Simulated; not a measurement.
Strain response of YMg

Theory: DFT PBE, scalar-relativistic, plane waves, PAW. Run with 420 eV cutoff, 12×12×12 k-mesh, Gaussian smearing of 0.10 eV, no spin polarisation.

The relaxed crystal:

```
CELL_PARAMETERS angstrom
3.80311 0.00000 0.00000
0.00000 3.80311 0.00000
0.00000 0.00000 3.80311
ATOMIC_POSITIONS crystal
Y 0.50000 0.50000 0.50000
Mg 0.00000 0.00000 0.00000
```

Deformation: all cell vectors scaled alike, the atoms relaxed, all within the symmetry that the strain leaves. Energies are extrapolated to zero smearing.

**Question.** Give the structure at -6.0 %.

**Answer.**
```
CELL_PARAMETERS angstrom
3.57492 0.00000 0.00000
0.00000 3.57492 0.00000
0.00000 0.00000 3.57492
ATOMIC_POSITIONS crystal
Y 0.50000 0.50000 0.50000
Mg 0.00000 0.00000 0.00000
```
Space group Pm-3m (221), 133.1 meV/atom over the relaxed crystal.

Cost: 7 of the runs behind this (PBE single point; inputs of 2 atoms) needed 1.8 to 4.3 s of wall time each (median 2.2 s), on one thread (processor not recorded). The program was a development build.
